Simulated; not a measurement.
A surface is cut from this relaxed crystal of TaAs₂:

```cif
data_structure
_symmetry_space_group_name_H-M 'C2/m'
_symmetry_Int_Tables_number 12
_cell_length_a 9.4359
_cell_length_b 3.4191
_cell_length_c 7.8397
_cell_angle_alpha 90.000
_cell_angle_beta 119.713
_cell_angle_gamma 90.000
_cell_volume 219.67
loop_
_atom_site_label
_atom_site_type_symbol
_atom_site_symmetry_multiplicity
_atom_site_Wyckoff_symbol
_atom_site_fract_x
_atom_site_fract_y
_atom_site_fract_z
_atom_site_occupancy
As1 As 4 i 0.14044 0.00000 0.52755 1
As2 As 4 i 0.09455 0.50000 0.89266 1
Ta1 Ta 4 i 0.34300 0.50000 0.80451 1
```

Miller indices refer to the conventional cell of C2/m (No. 12), a = 9.436 Å, b = 3.419 Å, c = 7.840 Å, α = 90.00°, β = 119.71°, γ = 90.00°.

The (111) slab of 12 planes, 8.9 Å thick with 15 Å of vacuum as cut; outer planes TaAs (top) and TaAs (bottom).

The calculation used an electronic-structure code, DFT PBE, scalar-relativistic, plane waves, PAW. Settings: cutoff 420 eV, Γ-centred mesh 7×5×1 on the computed 24-atom cell, Gaussian smearing of 0.10 eV; no spin polarisation. A dipole correction removes the field between periodic images along c.

The slab's inner planes relax by over 3 % too, so it holds no bulk-like region.

With the atoms at the bulk's places:

```yaml
Surface_energy_mean_of_both_faces: 1.49 J/m²
Work_function: 4.32 eV
```

Q: What changes when all atoms relax?

A: The energy falls by 0.204 J/m² a face, and the largest move is 0.42 Å.

- Surface energy (mean of both faces): 1.28 J/m²
- Work function: 4.78 eV

| plane (bottom to top) | atoms | spacing to next, bulk (Å) | relaxed (Å) | change (%) | rumpling (Å) |
| --- | --- | --- | --- | --- | --- |
| 1 | TaAs | 0.422 | 0.363 | -14.1 | 0.634 |
| 2 | As2 | 0.422 | 0.413 | -2.1 | 0.053 |
| 3 | TaAs | 1.831 | 1.953 | +6.7 | 0.174 |
| 4 | TaAs | 0.422 | 0.347 | -17.7 | 0.010 |
| 5 | As2 | 0.422 | 0.441 | +4.5 | 0.061 |
| 6 | TaAs | 1.831 | 1.823 | -0.4 | 0.091 |
| 7 | TaAs | 0.422 | 0.441 | +4.5 | 0.091 |
| 8 | As2 | 0.422 | 0.347 | -17.7 | 0.061 |
| 9 | TaAs | 1.831 | 1.953 | +6.7 | 0.010 |
| 10 | TaAs | 0.422 | 0.413 | -2.1 | 0.174 |
| 11 | As2 | 0.422 | 0.363 | -14.1 | 0.053 |
| 12 | TaAs |  |  |  | 0.634 |

With no bulk-like middle, the error of these values can't be bounded. Other terminations of this plane can be more stable.

Spin-orbit coupling is left out, which matters for the bands of heavy elements.

Worked out: the slab's 24 atoms lie 6.581 eV above the same atoms in the bulk. Shared over two faces of 41.06 Å² this is 80.1 meV/Å², and 1 eV/Å² is 16.02 J/m², which gives 1.28 J/m².

Relaxation here is mainly a buckling within the planes, not a rigid shift of them. In the outermost TaAs planes the rumpling reaches 0.634 Å, more than the 0.363 Å to the next plane, so the bulk's plane order no longer describes the surface well. The large percentage changes partly reflect the short bulk spacings, and they don't fade steadily inward: the contraction is larger between planes 4 and 5 than at the surface.

The likely driving force is the loss of neighbours at the cut. The table doesn't show which atom of the outer plane moves inward, but Ta may recover coordination by sinking towards the As below, while As, with lone-pair character in its dangling bonds, tends to move outward. Such a displacement would put the more electronegative element outermost and strengthen the surface dipole, in line with the rise in work function from 4.32 to 4.78 eV. Relaxation recovers only a small part of the cleavage cost, which suggests that most of the broken bonding isn't restored. Reconstructions with a larger surface period remain untested.

Wall-clock times, where recorded: PBE single point (2 runs, 6 to 24 atoms), 12 s to 2.3 min each; PBE cell relaxation (6 atoms), 79 s; PBE relaxation (24 atoms), 19 min. They ran on 8 threads of Arm Neoverse V1. Launch command: `dft run input.yaml --threads 8 --pin off --max-ram 15360MiB --backend cpu --events-out ev --progress --plain --runs-dir out`. This isn't a like-for-like benchmark. The hosts were shared, and the program was a development build.
